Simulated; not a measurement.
Crystal: CsSnI3.

```
CELL_PARAMETERS angstrom
6.20570 0.00000 0.00000
0.00000 6.20570 0.00000
0.00000 0.00000 6.20570
ATOMIC_POSITIONS crystal
Cs 0.00000 0.00000 0.00000
I 0.50000 0.50000 0.00000
I 0.50000 0.00000 0.50000
I 0.00000 0.50000 0.50000
Sn 0.50000 0.50000 0.50000
```

Base run:

```yaml
Program: an electronic-structure code
Functional: r2SCAN
Potentials_or_basis: all-electron LAPW, scalar-relativistic
Cutoff: 174 eV
Density_cutoff: 696 eV
Basis_error_allowed: 0.002 eV/atom
k_mesh: 5 × 5 × 5
Occupations: fermi-dirac, width 0.05 eV
Spin: no spin polarisation
```

Its results: pressure 0.0 GPa.

Question: After a change of settings the same cell gave: pressure -1.6 GPa. Which change was it?
A. functional from r2SCAN to PBEsol; basis error allowed from 0.002 eV/atom to 0.001 eV/atom
B. functional from r2SCAN to LDA
C. functional from r2SCAN to PBEsol
D. functional from r2SCAN to PBE; basis error allowed from 0.002 eV/atom to 0.001 eV/atom

Answer: B.

Caveats: the cell was measured hot, at 500 K.

Not every run made on this cell is shown here.

Run times: 6 timed runs behind this (inputs of 5 atoms) took 7.6 to 16 s of wall time each (median 8.4 s), on 4 threads of various Arm Neoverse and Intel Xeon processors. Of these: PBE single point, 7.6 s; PBEsol single point, 16 s. This isn't a like-for-like benchmark. The hosts were shared, and the program was a development build.
